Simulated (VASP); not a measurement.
# HgSe (I4/mmm) in VASP: further runs

The runs below take HgSe through single point, with PBE+D3(BJ).

Everything below comes from runs of VASP 6.6.1. Logs are shortened: lines on timing, memory, paths and dates and some standing lists are left out, and cuts for length are marked.

## Step 1: The cell of the first run

The structure is tetragonal, space group I4/mmm (No. 139). The conventional cell has a = 4.046 Å, b = 4.046 Å, c = 5.809 Å, α = 90.00°, β = 90.00°, γ = 90.00°. Hg (site symmetry 4/mmm) has 6 Se at 2.86 to 2.90 Å as nearest neighbours. Se (site symmetry 4/mmm) is surrounded by 6 Hg at 2.86 to 2.90 Å.

Measurements of this composition are mostly on another form, of space group No. 216.

## Step 2: Single point, PBE+D3(BJ) (strain -0.015 along x and y, +0.000 along z, atoms carried along)

File INCAR:

```
PREC     = Accurate       # precision mode
ENCUT    = 520            # plane-wave cutoff, eV
EDIFF    = 1E-7           # SCF threshold, eV
ISMEAR   = 0              # smearing method
SIGMA    = 0.15           # smearing width, eV
LREAL    = F              # projectors in reciprocal space
LASPH    = T              # aspherical terms in the spheres
NELM     = 100            # most SCF steps
ALGO     = Fast           # electronic algorithm
ISIF     = 2              # what is computed and relaxed
LWAVE    = F              # write WAVECAR
LCHARG   = F              # write CHGCAR
GGA      = PE             # functional
IVDW     = 12             # dispersion correction
NBANDS   = 16             # bands
```

File KPOINTS:

```
Automatic mesh
0
Gamma
  14 14 14
```

File POSCAR:

```
HgSe
1.0
    0.0000000000      2.8610428200      2.9046120000
    2.8610428200      0.0000000000      2.9046120000
    2.8610428200      2.8610428200      0.0000000000
Hg Se
1 1
Direct
    0.0000000000      0.0000000000      0.0000000000
    0.5000000000      0.5000000000      0.5000000000
```

Potentials or basis: VASP PAW PBE potentials, release 64 (Hg, Se).

Started as:

```sh
$ cat potpaw_PBE.64/Hg/POTCAR potpaw_PBE.64/Se/POTCAR > POTCAR
$ mpirun -np 1 vasp_std > vasp.out
```

OUTCAR:

```text
PREC = Accurate
   ENCUT = 520
   EDIFF = 1E-7
   ISMEAR = 0
   LREAL = F
   LASPH = T
   NELM = 100
   ISIF = 2
   GGA = PE
   IVDW = 12
 IVDW          = 12

 ion  position               nearest neighbor table
   1  0.000  0.000  0.000-   2 2.86   2 2.86   2 2.86   2 2.86   2 2.90   2 2.90
   2  0.500  0.500  0.500-   1 2.86   1 2.86   1 2.86   1 2.86   1 2.90   1 2.90

  LATTYP: Found a body centered tetragonal cell.
 ALAT       =     4.0461255586
 C/A-ratio  =     1.4357498095

  Lattice vectors:

 A1 = (  -2.8610428200,   0.0000000000,   2.9046120000)
 A2 = (   2.8610428200,   0.0000000000,   2.9046120000)
 A3 = (   0.0000000000,   2.8610428200,  -2.9046120000)

Analysis of symmetry for initial positions (statically):
=====================================================================
 Subroutine PRICEL returns:
 Original cell was already a primitive cell.

 Routine SETGRP: Setting up the symmetry group for a
 body centered tetragonal supercell.

 Subroutine GETGRP returns: Found 16 space group operations
 (whereof 16 operations were pure point group operations)
 out of a pool of 16 trial point group operations.

The static configuration has the point symmetry D_4h.

Analysis of symmetry for dynamics (positions and initial velocities):
=====================================================================
 Subroutine PRICEL returns:
 Original cell was already a primitive cell.

 Routine SETGRP: Setting up the symmetry group for a
 body centered tetragonal supercell.

 Subroutine GETGRP returns: Found 16 space group operations
 (whereof 16 operations were pure point group operations)
 out of a pool of 16 trial point group operations.

The dynamic configuration has the point symmetry D_4h.

 Subroutine INISYM returns: Found 16 space group operations
 (whereof 16 operations are pure point group operations),
 and found     1 'primitive' translations

----------------------------------------------------------------------------------------

                                     Primitive cell

  volume of cell :      47.5518

  direct lattice vectors                    reciprocal lattice vectors
     0.000000000  2.861042820  2.904612000    -0.174761453  0.174761453  0.172140031
     2.861042820  0.000000000  2.904612000     0.174761453 -0.174761453  0.172140031
     2.861042820  2.861042820  0.000000000     0.174761453  0.174761453 -0.172140031

  length of vectors
     4.077050023  4.077050023  4.046125559     0.301189842  0.301189842  0.301189842

  position of ions in fractional coordinates (direct lattice)
     0.000000000  0.000000000  0.000000000
     0.500000000  0.500000000  0.500000000

  ion indices of the primitive-cell ions
   primitive index   ion index
                 1           1
                 2           2

----------------------------------------------------------------------------------------

 KPOINTS: Automatic mesh

Automatic generation of k-mesh.
 Grid dimensions read from file:
 generate k-points for:   14   14   14

 Generating k-lattice:

  Cartesian coordinates                     Fractional coordinates (reciprocal lattice)
    -0.012482961  0.012482961  0.012295717     0.071428571 -0.000000000  0.000000000
     0.012482961 -0.012482961  0.012295717    -0.000000000  0.071428571  0.000000000
     0.012482961  0.012482961 -0.012295717     0.000000000  0.000000000  0.071428571

  Length of vectors
     0.021513560  0.021513560  0.021513560

  Shift w.r.t. Gamma in fractional coordinates (k-lattice)
     0.000000000  0.000000000  0.000000000

 Subroutine IBZKPT returns following result:
 ===========================================

 Found    244 irreducible k-points:

 Following reciprocal coordinates:
            Coordinates               Weight
  0.000000  0.000000  0.000000      1.000000
  0.071429  0.000000  0.000000      8.000000
  0.142857  0.000000  0.000000      8.000000
  0.214286  0.000000  0.000000      8.000000
  0.285714  0.000000  0.000000      8.000000
  0.357143 -0.000000  0.000000      8.000000
[... 16 lines left out ...]
  0.214286  0.142857  0.000000      8.000000
  0.285714  0.142857  0.000000      8.000000
 [... further k-points ...]
   k-points           NKPTS =    244   k-points in BZ     NKDIM =    244   number of bands    NBANDS=     16
   number of dos      NEDOS =    301   number of ions     NIONS =      2
   total plane-waves  NPLWV =  27000
   dimension x,y,z NGX =    30 NGY =   30 NGZ =   30
   dimension x,y,z NGXF=    60 NGYF=   60 NGZF=   60
   ions per type =               1   1
   NGX,Y,Z   is equivalent  to a cutoff of  12.23, 12.23, 12.33 a.u.
   NGXF,Y,Z  is equivalent  to a cutoff of  24.47, 24.47, 24.65 a.u.
 SYSTEM =  unknown system
   PREC   = accura    normal or accurate (medium, high low for compatibility)
   ISTART =      0    job   : 0-new  1-cont  2-samecut
   ICHARG =      2    charge: 1-file 2-atom 10-const
   ISPIN  =      1    spin polarized calculation?
   LNONCOLLINEAR =      F non collinear calculations
   LSORBIT =      F    spin-orbit coupling
   LASPH  =      T    aspherical Exc in radial PAW
   ENCUT  =  520.0 eV  38.22 Ry    6.18 a.u.   7.58  7.58  7.52*2*pi/ulx,y,z
   NELM   =    100;   NELMIN=  2; NELMDL= -5     # of ELM steps
   EDIFF  = 0.1E-06   stopping-criterion for ELM
   LREAL  =      F    real-space projection
   EDIFFG = 0.1E-05   stopping-criterion for IOM
   NSW    =      0    number of steps for IOM
   IBRION =     -1    ionic relax: 0-MD 1-quasi-New 2-CG
   NFREE  =      0    steps in history (QN), initial steepest desc. (CG)
   ISIF   =      2    stress and relaxation
   ISYM   =      2    0-nonsym 1-usesym 2-fastsym
   POTIM  = 0.5000    time-step for ionic-motion
   TEBEG  =    0.0;   TEEND  =   0.0 temperature during run
   PSTRESS=    0.0 pullay stress
   NELECT =      18.0000    total number of electrons
   NUPDOWN=      -1.0000    fix difference up-down
   EMIN   =  10.00;   EMAX   =-10.00  energy-range for DOS
   EFERMI =   0.00;   METHOD = LEGACY
   ISMEAR =     0;   SIGMA  =   0.15  broadening in eV -4-tet -1-fermi 0-gaus
   EFERMI_NEDOS =   21; number of points for ismear=-14 and -15
   IALGO  =     68    algorithm
   IMIX   =      4    mixing-type and parameters
     AMIX     =   0.40;   BMIX     =  1.00
     AMIX_MAG =   1.60;   BMIX_MAG =  1.00
  volume/ion in A,a.u.               =      23.78       160.45
  Fermi-wavevector in a.u.,A,eV,Ry     =   1.184250  2.237908 19.081464  1.402448
  Thomas-Fermi vector in A             =   2.320468
   LORBIT       =      0    0 simple, 1 ext, 2 COOP (PROOUT), +10 PAW based schemes
   GGA     = PE    functional components
   LHFCALC =     F    Hartree Fock is set to
   AEXX    =    0.0000 exact exchange contribution
   IVDW    =    12    specifies the selected vdW correction
   LEPSILON=     F    determine dielectric tensor
   LRPA    =     F    only Hartree local field effects (RPA)
 non-spin polarized calculation
 RMM-DIIS sequential band-by-band and
 Gauss-broadening in eV      SIGMA  =   0.15
  energy-cutoff  :      520.00
  volume of cell :       47.55
 maximum number of plane-waves:      1307
   NGX = 15   NGY = 15   NGZ = 15

 number of electron      18.0000001 magnetization

 Free energy of the ion-electron system (eV)
  ---------------------------------------------------
  ext. energy  EPLUGINS =         0.00000000
  ---------------------------------------------------
  free energy    TOTEN  =        -3.76483235 eV

  energy without entropy =       -3.75253105  energy(sigma->0) =       -3.75868170

 E-fermi :   2.8329     XC(G=0): -10.1776

 val. band max:        2.8281519655   @ k =  -0.2857   0.0000   0.2143
 cond. band min:       2.8392422168   @ k =   0.5000   0.0000   0.0714
 fundamental gap:      0.0110902513
 Fermi energy:         2.8329017075

 k-point     1 :       0.0000    0.0000    0.0000
  band No.  band energies     occupation
      1     -10.6125      2.00000
      2      -3.5843      2.00000
      3      -3.5783      2.00000
      4      -3.5619      2.00000
      5      -3.5393      2.00000
      6      -3.5393      2.00000
[... 8 lines left out ...]
     15      12.7348      0.00000
     16      12.8299      0.00000

 k-point     2 :       0.0714    0.0000    0.0000
  band No.  band energies     occupation
      1     -10.5723      2.00000
      2      -3.6103      2.00000
      3      -3.5915      2.00000
      4      -3.5720      2.00000
      5      -3.5391      2.00000
      6      -3.5299      2.00000
[... 8 lines left out ...]
     15      12.6249      0.00000
     16      12.6295      0.00000

 k-point     3 :       0.1429    0.0000    0.0000
  band No.  band energies     occupation
      1     -10.4558      2.00000
      2      -3.6865      2.00000
      3      -3.6629      2.00000
      4      -3.5969      2.00000
      5      -3.5123      2.00000
      6      -3.4977      2.00000
[... 8 lines left out ...]
     15      12.7468      0.00000
     16      12.7670      0.00000

 k-point     4 :       0.2143    0.0000    0.0000
  band No.  band energies     occupation
      1     -10.2759      2.00000
      2      -3.7927      2.00000
      3      -3.7638      2.00000
      4      -3.6692      2.00000
      5      -3.4608      2.00000
      6      -3.4487      2.00000
[... 8 lines left out ...]
     15      13.1408      0.00000
     16      13.1486      0.00000
[... 324 lines left out ...]
 k-point    22 :       0.1429    0.1429    0.0000
  band No.  band energies     occupation
      1     -10.4234      2.00000
      2      -3.7671      2.00000
      3      -3.6156      2.00000
      4      -3.5598      2.00000
      5      -3.4992      2.00000
      6      -3.4992      2.00000
[... 8 lines left out ...]
     15      14.5160      0.00000
     16      14.5160      0.00000

 k-point    23 :       0.2143    0.1429    0.0000
  band No.  band energies     occupation
      1     -10.3055      2.00000
      2      -3.8507      2.00000
      3      -3.6363      2.00000
      4      -3.5978      2.00000
      5      -3.4745      2.00000
      6      -3.4484      2.00000
[... 8 lines left out ...]
     15      14.4504      0.00000
     16      14.6882      0.00000

 k-point    24 :       0.2857    0.1429    0.0000
  band No.  band energies     occupation
      1     -10.1370      2.00000
      2      -3.9287      2.00000
      3      -3.6869      2.00000
      4      -3.6737      2.00000
      5      -3.4410      2.00000
      6      -3.3836      2.00000
[... 8 lines left out ...]
     15      14.3224      0.00000
     16      14.8512      0.00000

 [... further k-points ...]

------------------------ aborting loop because EDIFF is reached ----------------------------------------

 Edisp (eV)   -0.81180

 E8    (eV) :    -0.3543

  FORCE on cell =-STRESS in cart. coord.  units (eV):
  Direction    XX          YY          ZZ          XY          YZ          ZX
  --------------------------------------------------------------------------------------
  -------------------------------------------------------------------------------------
  Total      -0.23555    -0.23555    -0.44371     0.00000    -0.00000     0.00000
  in kB      -7.93641    -7.93641   -14.94990     0.00000    -0.00000     0.00000
  external pressure =      -10.27 kB  Pullay stress =        0.00 kB

 VOLUME and BASIS-vectors are now :
 -----------------------------------------------------------------------------
  energy-cutoff  :      520.00
  volume of cell :       47.55
      direct lattice vectors                 reciprocal lattice vectors
     0.000000000  2.861042820  2.904612000    -0.174761453  0.174761453  0.172140031
     2.861042820  0.000000000  2.904612000     0.174761453 -0.174761453  0.172140031
     2.861042820  2.861042820  0.000000000     0.174761453  0.174761453 -0.172140031

 POSITION                                       TOTAL-FORCE (eV/Angst)
 -----------------------------------------------------------------------------------
      0.00000      0.00000      0.00000        -0.000000      0.000000      0.000000
      2.86104      2.86104      2.90461         0.000000     -0.000000      0.000000
 -----------------------------------------------------------------------------------
    total drift:                               -0.000000      0.000000      0.000000

  FREE ENERGIE OF THE ION-ELECTRON SYSTEM (eV)
  ---------------------------------------------------
  free  energy   TOTEN  =        -4.5766281663 eV

  energy  without entropy=       -4.5643268699  energy(sigma->0) =       -4.57047752
```

It took 67 s on 1 thread of Intel Xeon 6975P-C (Granite Rapids), shared host; peak memory 0.33 GiB.

Results:

- Free energy: -4.5766 eV
- Pressure: -1.0 GPa
- Band gap on the k mesh: none (metal or under the smearing width)
- Dispersion energy per atom: -0.406 eV

Stress tensor (GPa, compression positive):
```
-0.79  0.00  0.00
 0.00 -0.79  0.00
 0.00  0.00 -1.49
```

Caveat: pairwise dispersion overbinds metals, which lowers pressure and volume. Spin-orbit coupling is left out, which matters for the levels of Hg.

## Step 3: Single point, PBE+D3(BJ) (strain -0.030 along x and y, +0.030 along z, atoms carried along)

File INCAR:

```
SYSTEM = HgSe
PREC = Accurate
ENCUT = 520
EDIFF = 1E-6
ISMEAR = 0
SIGMA = 0.15
LREAL = .FALSE.
LASPH = .TRUE.
NELM = 100
ALGO = Fast
ISIF = 2
LWAVE = .FALSE.
LCHARG = .FALSE.
GGA = PE
IVDW = 12
NBANDS = 16
```

File KPOINTS:

```
regular mesh
0
G
  14 14 14
  0 0 0
```

File POSCAR:

```
HgSe
1.0
    0.0000000000      2.8174736400      2.9917503600
    2.8174736400      0.0000000000      2.9917503600
    2.8174736400      2.8174736400      0.0000000000
Hg Se
1 1
Direct
    0.0000000000      0.0000000000      0.0000000000
    0.5000000000      0.5000000000      0.5000000000
```

Potentials or basis: VASP PAW PBE potentials, release 64 (Hg, Se).

Started as:

```sh
$ cat potpaw_PBE.64/Hg/POTCAR potpaw_PBE.64/Se/POTCAR > POTCAR
$ mpirun -np 1 vasp_std > vasp.out
```

Wall time 52 s (1 thread of Intel Xeon 6975P-C (Granite Rapids), shared host); peak memory 0.34 GiB.

It converged, with:

| Item | Value |
| --- | --- |
| Free energy | -4.5637 eV |
| Pressure | -0.6 GPa |
| Band gap on the k mesh | none (metal or under the smearing width) |
| Dispersion energy per atom | -0.406 eV |

Stress tensor (GPa, compression positive):
```
 0.15  0.00  0.00
 0.00  0.15  0.00
 0.00  0.00 -2.01
```

Levels at points of the mesh, in eV from the Fermi level:
```
           k point  band 6  band 7  band 8  band 9  band 10  band 11  band 12  band 13
(0.00, 0.00, 0.00)   -6.37   -1.29   -1.16   -1.16    -0.79     8.83     9.07     9.31
(0.50, 0.00, 0.00)   -6.15   -5.15    0.00    0.39     2.80     4.61     4.92     5.40
(0.50, 0.50, 0.00)   -5.61   -4.31   -2.31   -2.31    -1.95     6.38     9.04    10.39
(0.50, 0.00, 0.50)   -5.55   -4.41   -2.76   -2.22    -2.16     6.05     9.35     9.55
```

Caveat: pairwise dispersion overbinds metals, which lowers pressure and volume. Spin-orbit coupling is left out, which matters for the levels of Hg.
